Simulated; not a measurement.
InAg3:

```xyz
4
Lattice="3.0855 0.0000 0.0000 -1.5428 2.6721 0.0000 0.0000 0.0000 9.4733" Properties=species:S:1:pos:R:3 pbc="T T T"
In    0.0000    0.0000    0.0000
Ag    0.0000    1.7814    7.0747
Ag    0.0000    1.7814    2.3986
Ag    0.0000    0.0000    4.7366
```

The cell comes from a database or a generator and needn't be the stable form of this composition.

Base run:

```yaml
Program: an electronic-structure code
Functional: r2SCAN
Potentials_or_basis: all-electron LAPW, scalar-relativistic
Cutoff: 214 eV
Density_cutoff: 856 eV
Basis_error_allowed: 0.002 eV/atom
k_mesh: 10 × 10 × 3
Occupations: fermi-dirac, width 0.05 eV
Spin: no spin polarisation
```

Its results: pressure -3.0 GPa; largest force 0.181 eV/Å.

Question: The run is repeated on the same cell with these changes: functional from r2SCAN to LDA. What comes out?

Answer: Pressure -9.4 GPa; largest force 0.214 eV/Å.

Not every run made on this cell is shown here.

Wall time of the runs with 4 atoms in the input: LDA band structure, 35 s; r2SCAN band structure, 45 s. They ran on 2 threads of Arm Neoverse V2. Each time covers all that its run computed. The hosts were shared, so the times are rough. The program was a development build.
